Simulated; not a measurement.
# Where the states of HgF2 lie

```xyz
3
Lattice="0.0000 2.7700 2.7700 2.7700 0.0000 2.7700 2.7700 2.7700 0.0000" Properties=species:S:1:pos:R:3 pbc="T T T"
Hg    0.0000    0.0000    0.0000
F     1.3850    1.3850    1.3850
F     4.1550    4.1550    4.1550
```

The cell comes from COD entry 1010580, which wasn't checked; take it as a given geometry. It is an old determination, and later ones may differ.

No spin–orbit coupling, which matters for the heavy atoms here.

Level of theory: DFT, PBE, all-electron LAPW, scalar-relativistic.

Numerical set-up: a Γ-centred 8×8×8 k mesh, Fermi–Dirac smearing of 0.02 eV, basis error target 0.5 meV/atom, no spin polarisation.

States per eV and cell, averaged over 0.6 eV, from -5.7 to 3.7 eV, with energies (bin centres) from the valence-band top; empty bins are left out. The partial columns, the largest 4 alone, are projections on Löwdin-orthogonalised atomic shells (those that the program's projection atoms carry: the occupied ones and, for some elements, an empty d or f shell; other empty shells have no column), summed over atoms of an element. Weights on diffuse s and p shells depend on that basis and aren't pure angular character.

| E (eV) | total | F 2p | Hg 5d | Hg 6s | F 2s |
| --- | --- | --- | --- | --- | --- |
| -5.5 | 0.00 | 0.00 | 0.00 | 0.00 | 0.00 |
| -4.9 | 4.57 | 1.98 | 2.42 | 0.15 | 0.00 |
| -4.3 | 4.27 | 1.81 | 2.24 | 0.19 | 0.01 |
| -3.7 | 4.84 | 1.54 | 3.09 | 0.17 | 0.03 |
| -3.1 | 5.85 | 1.06 | 4.55 | 0.19 | 0.03 |
| -2.5 | 2.46 | 1.69 | 0.66 | 0.07 | 0.01 |
| -1.9 | 4.69 | 3.66 | 0.93 | 0.02 | 0.01 |
| -1.3 | 2.19 | 1.69 | 0.46 | 0.01 | 0.01 |
| -0.7 | 2.86 | 2.11 | 0.71 | 0.01 | 0.01 |
| -0.1 | 4.92 | 3.38 | 1.52 | 0.00 | 0.00 |
| 1.1 | 0.01 | 0.00 | 0.00 | 0.00 | 0.00 |
| 1.7 | 0.06 | 0.01 | 0.00 | 0.04 | 0.01 |
| 2.3 | 0.11 | 0.02 | 0.00 | 0.08 | 0.01 |
| 2.9 | 0.20 | 0.05 | 0.00 | 0.14 | 0.01 |
| 3.5 | 0.31 | 0.08 | 0.00 | 0.21 | 0.02 |

Task: Which of the resolved shells contributes most in the top eV of the valence band?

Result: F 2p, with 71 % of all states there; Hg 5d follows with 29 %.

Task: Where is the centre of the filled Hg 5d states between -14 eV and the top of the filled states?

Result: -3.12 eV from the valence-band top.

The run behind this (3 atoms in its input) took 32 s of wall time on one thread (processor not recorded). Command: `dft run input.yaml --threads 1 --pin off --max-ram 3072MiB --backend cpu --events-out ev --progress --plain --runs-dir out`. The program was a development build.
